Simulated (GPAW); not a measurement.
# SrGaSnH (P3m1) in GPAW: convergence with k mesh

Aim: find how far k mesh must go before the results for SrGaSnH settle, at RPBE. This setting moves, with any that are tied to it; all else stays.

Everything below comes from runs of GPAW 26.7.0. Logs are shortened: lines on timing, memory, paths and dates and some standing lists are left out, and cuts for length are marked. The log counts tension as positive stress, the text compression.

## (1) The crystal as given

Symmetry: P3m1, No. 156, trigonal system. The conventional cell has a = 4.483 Å, b = 4.483 Å, c = 5.191 Å, α = 90.00°, β = 90.00°, γ = 120.00°. Around Sn (site symmetry 3m) lie 3 Ga at 2.70 Å. Sr (site symmetry 3m) is surrounded by 3 H at 2.61 Å. Around Ga (site symmetry 3m) lie 1 H at 1.74 Å. H (site symmetry 3m) has 1 Ga at 1.74 Å as nearest neighbours.

## (2) With k mesh 2 × 2 × 1

The input, run.py:

```python
from ase.dft.bandgap import bandgap
from ase.io import read, write
from ase.units import GPa
from gpaw import GPAW, PW

atoms = read('POSCAR')

calc = GPAW(mode=PW(600),
            xc='RPBE',
            kpts={'size': (2, 2, 1), 'gamma': True},
            occupations={'name': 'fermi-dirac', 'width': 0.05},
            nbands=26,
            convergence={'density': 1e-05, 'energy': 1e-05},
            maxiter=100,
            txt='gpaw.txt')
atoms.calc = calc
energy = atoms.get_potential_energy()
forces = atoms.get_forces()
stress = atoms.get_stress()
calc.write('gs.gpw')
write('result.traj', atoms)
print(f'Energy: {energy:.6f} eV')
print('Forces (eV/A):')
print(forces.round(4))
print('Stress (GPa):', (stress / GPa).round(3))
print('Fermi level:', round(calc.get_fermi_level(), 4), 'eV')
print(f'Gap: {bandgap(calc)[0]:.4f} eV, direct: {bandgap(calc, direct=True)[0]:.4f} eV')
```

The input, POSCAR:

```
SrGaSnH
1.0
    4.4829000000      0.0000000000      0.0000000000
   -2.2414500000      3.8823052826      0.0000000000
    0.0000000000      0.0000000000      5.1912000000
Sn Sr Ga H
1 1 1 1
Direct
    0.3333333333      0.6666666667      0.4521000000
    0.0000000000      0.0000000000      0.0000000000
    0.6666666667      0.3333333333      0.6006000000
    0.6666666667      0.3333333333      0.9366000000
```

Potentials or basis: the program's PAW data sets (release 1.2.1) made for this functional, pw.

Launch:

```bash
$ OMP_NUM_THREADS=1 python run.py
```

Wall time 6.5 s (1 thread of Arm Neoverse V1, shared host); peak memory 0.16 GiB.

Results:

```yaml
Free_energy: -10.6310 eV
Pressure: 3.9 GPa
Largest_force: 0.693 eV/Å
Band_gap_on_the_k_mesh: 1.14 eV, indirect (least direct gap 1.29 eV)
```

## (3) With k mesh 2 × 2 × 2

run.py, as its differences from that of step 2:

```diff
@@ -9,3 +9,3 @@
             xc='RPBE',
-            kpts={'size': (2, 2, 1), 'gamma': True},
+            kpts={'size': (2, 2, 2), 'gamma': True},
             occupations={'name': 'fermi-dirac', 'width': 0.05},
```

POSCAR is that of step 2.

Potentials or basis: the program's PAW data sets (release 1.2.1) made for this functional, pw.

Launch:

```bash
$ OMP_NUM_THREADS=1 python run.py
```

It took 9.8 s on 1 thread of Arm Neoverse V1, shared host; peak memory 0.17 GiB.

Results:

```
Free energy            : -11.3848 eV
Pressure               : 2.9 GPa
Largest force          : 0.434 eV/Å
Band gap on the k mesh : 0.50 eV, direct
```

## (4) With k mesh 3 × 3 × 2

run.py, as its differences from that of step 3:

```diff
@@ -9,3 +9,3 @@
             xc='RPBE',
-            kpts={'size': (2, 2, 2), 'gamma': True},
+            kpts={'size': (3, 3, 2), 'gamma': True},
             occupations={'name': 'fermi-dirac', 'width': 0.05},
```

POSCAR is that of step 3.

Launch:

```bash
$ OMP_NUM_THREADS=1 python run.py
```

It took 13 s on 1 thread of Arm Neoverse V1, shared host; peak memory 0.17 GiB.

What came out:

```yaml
Free_energy: -12.3455 eV
Pressure: 2.0 GPa
Largest_force: 0.232 eV/Å
Band_gap_on_the_k_mesh: 0.51 eV, direct
```

## (5) With k mesh 4 × 4 × 3

run.py, as its differences from that of step 4:

```diff
@@ -9,3 +9,3 @@
             xc='RPBE',
-            kpts={'size': (3, 3, 2), 'gamma': True},
+            kpts={'size': (4, 4, 3), 'gamma': True},
             occupations={'name': 'fermi-dirac', 'width': 0.05},
```

POSCAR is that of step 4.

Launch:

```bash
$ OMP_NUM_THREADS=1 python run.py
```

Wall time 17 s (1 thread of Arm Neoverse V1, shared host); peak memory 0.18 GiB.

Results (log left out):

```
Free energy            : -12.6058 eV
Pressure               : 1.9 GPa
Largest force          : 0.251 eV/Å
Band gap on the k mesh : 0.73 eV, indirect (least direct gap 1.02 eV)
```

## (6) With k mesh 5 × 5 × 4

run.py, as its differences from that of step 5:

```diff
@@ -9,3 +9,3 @@
             xc='RPBE',
-            kpts={'size': (4, 4, 3), 'gamma': True},
+            kpts={'size': (5, 5, 4), 'gamma': True},
             occupations={'name': 'fermi-dirac', 'width': 0.05},
```

POSCAR is that of step 5.

Potentials or basis: the program's PAW data sets (release 1.2.1) made for this functional, pw.

Launch:

```bash
$ OMP_NUM_THREADS=1 python run.py
```

Wall time 29 s (1 thread of Arm Neoverse V1, shared host); peak memory 0.2 GiB.

Results (log left out):

```yaml
Free_energy: -12.6573 eV
Pressure: 1.9 GPa
Largest_force: 0.251 eV/Å
Band_gap_on_the_k_mesh: 0.51 eV, direct
```

## (7) With k mesh 6 × 6 × 5

run.py, as its differences from that of step 6:

```diff
@@ -9,3 +9,3 @@
             xc='RPBE',
-            kpts={'size': (5, 5, 4), 'gamma': True},
+            kpts={'size': (6, 6, 5), 'gamma': True},
             occupations={'name': 'fermi-dirac', 'width': 0.05},
```

POSCAR is that of step 6.

Launch:

```bash
$ OMP_NUM_THREADS=1 python run.py
```

Run time: 44 s. Hardware: 1 thread of Arm Neoverse V1, shared host; peak memory 0.22 GiB.

Results (log left out):

| Property | Result |
| --- | --- |
| Free energy | -12.6806 eV |
| Pressure | 1.9 GPa |
| Largest force | 0.268 eV/Å |
| Band gap on the k mesh | 0.62 eV, indirect (least direct gap 0.76 eV) |

## (8) With k mesh 8 × 8 × 6

run.py, as its differences from that of step 7:

```diff
@@ -9,3 +9,3 @@
             xc='RPBE',
-            kpts={'size': (6, 6, 5), 'gamma': True},
+            kpts={'size': (8, 8, 6), 'gamma': True},
             occupations={'name': 'fermi-dirac', 'width': 0.05},
```

POSCAR is that of step 7.

Launch:

```bash
$ OMP_NUM_THREADS=1 python run.py
```

Wall time 79 s (1 thread of Arm Neoverse V1, shared host); peak memory 0.26 GiB.

It converged, with:

| Quantity | Value |
| --- | --- |
| Free energy | -12.6944 eV |
| Pressure | 2.0 GPa |
| Largest force | 0.277 eV/Å |
| Band gap on the k mesh | 0.51 eV, direct |

## (9) With k mesh 9 × 9 × 7

run.py, as its differences from that of step 8:

```diff
@@ -9,3 +9,3 @@
             xc='RPBE',
-            kpts={'size': (8, 8, 6), 'gamma': True},
+            kpts={'size': (9, 9, 7), 'gamma': True},
             occupations={'name': 'fermi-dirac', 'width': 0.05},
```

POSCAR is that of step 8.

Potentials or basis: the program's PAW data sets (release 1.2.1) made for this functional, pw.

Launch:

```bash
$ OMP_NUM_THREADS=1 python run.py
```

gpaw.txt:

```text
__  _  _
 | _ |_)|_||  |
 |__||  | ||/\| - 26.7.0

Input parameters:
  mode=PW(ecut=600.0),
  convergence={'density': 1e-05, 'energy': 1e-05},
  kpts=MonkhorstPack(size=(9, 9, 7), gamma=True),
  maxiter=100,
  nbands=26,
  occupations=Occupations(name='fermi-dirac', width=0.05),
  xc=XC(name='RPBE')

Diagonalizing LCAO Hamiltonian
Converting LCAO to pw mode

             H

         Sn  Ga

       Sr

Atoms  # Å, Bohr magnetons
|   | symbol |         x |        y |        z |    initial magnetic moments |
|---|--------|-----------|----------|----------|-----------------------------|
| 0 |     Sn | -0.000000 | 2.588204 | 2.346942 | ( 0.0000,  0.0000,  0.0000) |
| 1 |     Sr |  0.000000 | 0.000000 | 0.000000 | ( 0.0000,  0.0000,  0.0000) |
| 2 |     Ga |  2.241450 | 1.294102 | 3.117835 | ( 0.0000,  0.0000,  0.0000) |
| 3 |      H |  2.241450 | 1.294102 | 4.862078 | ( 0.0000,  0.0000,  0.0000) |

Unit cell  # Å
| periodic |         x |        y |        z |  lengths |     angles |
|----------|-----------|----------|----------|----------|------------|
|      yes |  4.482900 | 0.000000 | 0.000000 | 4.482900 |  90.000000 |
|      yes | -2.241450 | 3.882305 | 0.000000 | 4.482900 |  90.000000 |
|      yes |  0.000000 | 0.000000 | 5.191200 | 5.191200 | 120.000000 |

Number of symmetries: 6
Symmetry operations  # r_c * U_cc + t_c -> r_c
|   | kind |            matrix            |
|---|------|------------------------------|
| 0 |  σ   |  1, 1, 0,  0,-1, 0,  0, 0, 1 |
| 1 |  E   |  1, 0, 0,  0, 1, 0,  0, 0, 1 |
| 2 |  C3  |  0, 1, 0, -1,-1, 0,  0, 0, 1 |
| 3 |  σ   |  0,-1, 0, -1, 0, 0,  0, 0, 1 |
| 4 |  σ   | -1, 0, 0,  1, 1, 0,  0, 0, 1 |
| 5 |  C3  | -1,-1, 0,  1, 0, 0,  0, 0, 1 |

BZ-sampling:
  Number of BZ points: 567
  Number of IBZ points: 69

  Monkhorst-Pack size: [9, 9, 7]
  Monkhorst-Pack shift: [0, 0, 0]

K-points  # in reciprocal-cell coordinates
|     |                                coordinates |     weight |
|-----|--------------------------------------------|------------|
|   0 | (  0.00000000,   0.00000000,   0.00000000) | 0.00176367 |
|   1 | (  0.00000000,   0.00000000,   0.14285714) | 0.00352734 |
|   2 | (  0.00000000,   0.00000000,   0.28571429) | 0.00352734 |
|   3 | (  0.00000000,   0.00000000,   0.42857143) | 0.00352734 |
|   4 | (  0.11111111,   0.00000000,  -0.42857143) | 0.01058201 |
|   5 | (  0.11111111,   0.00000000,  -0.28571429) | 0.01058201 |
|   6 | (  0.11111111,   0.00000000,  -0.14285714) | 0.01058201 |
|   7 | (  0.11111111,   0.00000000,   0.00000000) | 0.01058201 |
|   8 | (  0.11111111,   0.00000000,   0.14285714) | 0.01058201 |
|   9 | (  0.11111111,   0.00000000,   0.28571429) | 0.01058201 |
| ... |                                            |            |
|  68 | (  0.44444444,   0.44444444,   0.42857143) | 0.02116402 |

Plane wave coefficients: 3042
Cutoff: 600.0 eV

Spin-components: 1 (collinear spins)
Bands:           26
Projectors:      19
Spin-degeneracy: 2
Datatype:        complex128

Parallelization:
  kpt:    1
  domain: 1
  band:   1

Density:
  Valence electrons: 28.0
  Components: 1
  Grid points: [27 27 30]
  Charge: 0.0  # |e|

Potential:
  Grid points: [27 27 30]

species:
  Sn:
    name:    Tin
    Z:       50.0
    valence: 14
    core:    36
    charge:  0.0  # [|e|]
    compensation charges:
      type: gauss
      rc: 0.38  # [Å]
      lmax: 2
    cutoffs:
      filter: 2.23  # [Å]
      core: 2.35  # [Å]
    projectors
    | kind |    occ | energy [eV] | rcut [Å] |
    |------|--------|-------------|----------|
    |   5s |  2.000 |     -10.465 |    1.201 |
    |   5p |  2.000 |      -3.644 |    1.270 |
    |   4d | 10.000 |     -25.852 |    1.185 |
    |    s |        |      16.747 |    1.201 |
    |    p |        |      23.567 |    1.270 |
    |    d |        |       1.359 |    1.185 |

    Using partial waves for Sn as LCAO basis

  Sr:
    name:    Strontium
    Z:       38.0
    valence: 10
    core:    28
    charge:  0.0  # [|e|]
    compensation charges:
      type: gauss
      rc: 0.40  # [Å]
      lmax: 2
    cutoffs:
      filter: 2.39  # [Å]
      core: 1.85  # [Å]
    projectors
    | kind |    occ | energy [eV] | rcut [Å] |
    |------|--------|-------------|----------|
    |   4s |  2.000 |     -40.924 |    1.291 |
    |   5s |  2.000 |      -3.484 |    1.291 |
    |   4p |  6.000 |     -22.868 |    1.291 |
    |    p |        |       4.343 |    1.291 |
    |    d |        |       0.000 |    1.254 |

    Using partial waves for Sr as LCAO basis

  Ga:
    name:    Gallium
    Z:       31.0
    valence: 3
    core:    28
    charge:  0.0  # [|e|]
    compensation charges:
      type: gauss
      rc: 0.37  # [Å]
      lmax: 2
    cutoffs:
      filter: 2.06  # [Å]
      core: 4.17  # [Å]
    projectors
    | kind |    occ | energy [eV] | rcut [Å] |
    |------|--------|-------------|----------|
    |   4s |  2.000 |      -8.878 |    1.164 |
    |   4p |  1.000 |      -2.543 |    1.164 |
    |    s |        |      18.334 |    1.164 |
    |    p |        |      24.668 |    1.164 |
    |    d |        |       0.000 |    1.164 |

    Using partial waves for Ga as LCAO basis

  H:
    name:    Hydrogen
    Z:       1.0
    valence: 1
    core:    0
    charge:  0.0  # [|e|]
    compensation charges:
      type: gauss
      rc: 0.15  # [Å]
      lmax: 2
    cutoffs:
      filter: 0.85  # [Å]
      core: 0.53  # [Å]
    projectors
    | kind |    occ | energy [eV] | rcut [Å] |
    |------|--------|-------------|----------|
    |   1s |  1.000 |      -6.572 |    0.476 |
    |    s |        |      20.639 |    0.476 |
    |    p |        |       0.000 |    0.476 |

    Using partial waves for H as LCAO basis

Reference energy: -307426.648446  # eV

eigensolver:
  PPCG
  Converge bands: occupied
  niter=2

density mixing:
  MSR1-Mixer
  Pratt-step length: 0.05
  Maximum mixing coefficient: 0.75
  Old densities: 10
  SVD Regularization: 0.005
  Good broyden scale: 1.0
  Trust region scale: 1.0
  Backstep threshold: 4.0
  History deletion threshold: 6.0
  Fourier metric: weight=20.0, sigma=0.015

occupation numbers:
  Fermi-Dirac:
    width: 0.0500  # eV

poisson solver:
  ecut: 4800.0  # eV

xc functional:
  name: RPBE with 2 nearest neighbor stencil

convergence criteria:
[... 6 lines left out ...]
|iter     | |      energy | eigst |  dens |
|---------|-|-------------|-------|-------|
|iter:   1| |  -12.982891 | -0.00 |       |
|iter:   2| |  -12.949644 | -1.98 | -1.22 |
|iter:   3| |  -12.703402 | -2.19 | -1.26 |
|iter:   4| |  -12.694575 | -2.98 | -1.72 |
|iter:   5| |  -12.695933 | -3.97 | -2.21 |
|iter:   6| |  -12.696437 | -4.62 | -2.57 |
|iter:   7| |  -12.696452 | -5.83 | -3.45 |
|iter:   8| |  -12.696454c| -6.93 | -3.96 |
|iter:   9| |  -12.696454c| -7.76c| -4.46 |
|iter:  10| |  -12.696454c| -7.69c| -4.89 |
|iter:  11| |  -12.696454c| -8.29c| -5.62c|

Converged in 11 steps
Energy contributions relative to reference atoms: (reference = -307426.648446)

Energy contributions:
  Kinetic:          19.642840
  Coulomb:         -15.305663
  Zero:             -0.197467
  External:          0.000000
  Xc:              -16.836129
  Entropy:          -0.000070
  Spinorbit:         0.000000
  ----------------------------
  Free energy:     -12.696489
  Extrapolated:    -12.696454

dipole moment: (-9.394986, -14.953259, -19.319397)  # |e|*Ang

Fermi level: 5.997
Eigenvalues  # (at kpt = [0.000, 0.000, 0.000])
| band index |      eig [eV] | occ [0-2] |
|------------|---------------|-----------|
|          0 |       -30.163 |     2.000 |
|        ... |               |           |
|          6 |       -12.256 |     2.000 |
|          7 |       -12.131 |     2.000 |
|          8 |       -12.131 |     2.000 |
|          9 |        -3.947 |     2.000 |
|         10 |         0.854 |     2.000 |
|         11 |         3.864 |     2.000 |
[... 8 lines left out ...]
|         20 |         9.925 |     0.000 |
|         21 |         9.925 |     0.000 |
|        ... |               |           |
|         25 |        13.791 |     0.000 |

Gap: 0.529 eV
Transition (v -> c):
  (s=0, k=3, n=13, [0.00, 0.00, 0.43]) -> (s=0, k=55, n=14, [0.44, 0.00, 0.14])
Direct/indirect transitions are different
Direct gap: 0.655 eV
Transition at: (s=0, k=3, n=13, [0.00, 0.00, 0.43])

Forces  # eV/Ang
|        x |        y |        z |
|----------|----------|----------|
| -0.00000 | -0.00000 |  0.00846 |  # Sn   0
|  0.00000 |  0.00000 |  0.02297 |  # Sr   1
|  0.00000 |  0.00000 | -0.27867 |  # Ga   2
| -0.00000 | -0.00000 |  0.24717 |  # H    3

Stress tensor  # eV/Ang^3
|         x |         y |         z |
|-----------|-----------|-----------|
| -0.011540 |  0.000000 |  0.000000 |
|  0.000000 | -0.011540 | -0.000000 |
|  0.000000 | -0.000000 | -0.013689 |

# Writing to gs.gpw (mode='')
```

Run time: 1.8 min. Hardware: 1 thread of Arm Neoverse V1, shared host; peak memory 0.31 GiB.

What came out:

```
Free energy            : -12.6965 eV
Pressure               : 2.0 GPa
Largest force          : 0.279 eV/Å
Band gap on the k mesh : 0.53 eV, indirect (least direct gap 0.65 eV)
```

## (10) Result

| k mesh | energy less the tightest run, at zero smearing (meV/atom) | pressure (GPa) | largest force (eV/Å) | gap on the mesh (eV) | SCF cycles | CPU time (s) | peak memory (GiB) |
| --- | --- | --- | --- | --- | --- | --- | --- |
| 2 × 2 × 1 | 516.37 | 3.93 | 0.693 | 1.142 | 11 | 6.5 | 0.16 |
| 2 × 2 × 2 | 328.21 | 2.86 | 0.434 | 0.505 | 11 | 9.8 | 0.17 |
| 3 × 3 × 2 | 87.85 | 1.99 | 0.232 | 0.511 | 11 | 13 | 0.17 |
| 4 × 4 × 3 | 22.66 | 1.92 | 0.251 | 0.734 | 11 | 17 | 0.18 |
| 5 × 5 × 4 | 9.81 | 1.90 | 0.251 | 0.513 | 11 | 29 | 0.2 |
| 6 × 6 × 5 | 3.97 | 1.93 | 0.268 | 0.623 | 11 | 44 | 0.22 |
| 8 × 8 × 6 | 0.53 | 1.96 | 0.277 | 0.514 | 11 | 79 | 0.26 |
| 9 × 9 × 7 | 0.00 | 1.96 | 0.279 | 0.529 | 11 | 110 | 0.31 |

Against the tightest run, the energy stays within 1 meV/atom from 8 × 8 × 6 on; the pressure stays within 0.1 GPa from 3 × 3 × 2 on; the largest force stays within 0.005 eV/Å from 8 × 8 × 6 on. Not settled before the last step: the gap on the mesh (to 0.01 eV). Meshes of other sizes hit other points, so gaps and Fermi surfaces needn't settle smoothly. The tightest run that finished is the yardstick and may itself not be fully converged.

Caveats: spin-orbit coupling is left out, which moves the levels of the heavy elements; an odd mesh through Γ misses points on the zone boundary, where band edges often lie.
